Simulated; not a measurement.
Crystal: NbAs2.

```xyz
6
Lattice="4.6840 -1.6980 0.0000 4.6840 1.6980 0.0000 -3.8309 0.0000 6.7933" Properties=species:S:1:pos:R:3 pbc="T T T"
Nb    4.8153    0.0000    5.4584
Nb    0.7217    0.0000    1.3349
As   -0.7112    0.0000    3.5868
As    6.2483    0.0000    3.2064
As    2.1499    0.0000    6.0569
As    3.3872    0.0000    0.7364
```

Base run:

* Program: an electronic-structure code
* Functional: PBEsol
* Potentials or basis: built-in PAW
* Cutoff: 420 eV (not typed: the program's choice for these potentials)
* k mesh: 9 × 9 × 4
* Occupations: fermi-dirac, width 0.05 eV
* Spin: no spin polarisation

Its results: band gap on the k mesh none (metal or under the smearing width); pressure -2.4 GPa; largest force 0.195 eV/Å.

Q: The run is repeated on the same cell with these changes: functional from PBEsol to r2SCAN; cutoff from 420 eV (not typed: the program's choice for these potentials) to 500 eV (not typed: the program's choice for these potentials). What comes out?

A: Band gap on the k mesh none (metal or under the smearing width); pressure 1.3 GPa; largest force 0.172 eV/Å.

Caveats: the PAW data sets come from PBE, with cores solved anew for the run's functional, which leaves a small shift of forces and pressure; the density of states is complete only up to the lowest level of the last band computed.

Run times: of two timed runs behind this (inputs of 6 atoms), the shorter took 49 s of wall time and the longer 91 s, on 2 threads of Arm Neoverse V2. Launch command: `dft run input.yaml --threads 2 --pin off --max-ram 5632MiB --backend cpu --events-out ev --progress --plain --runs-dir out`. The hosts were shared, and the program was a development build.
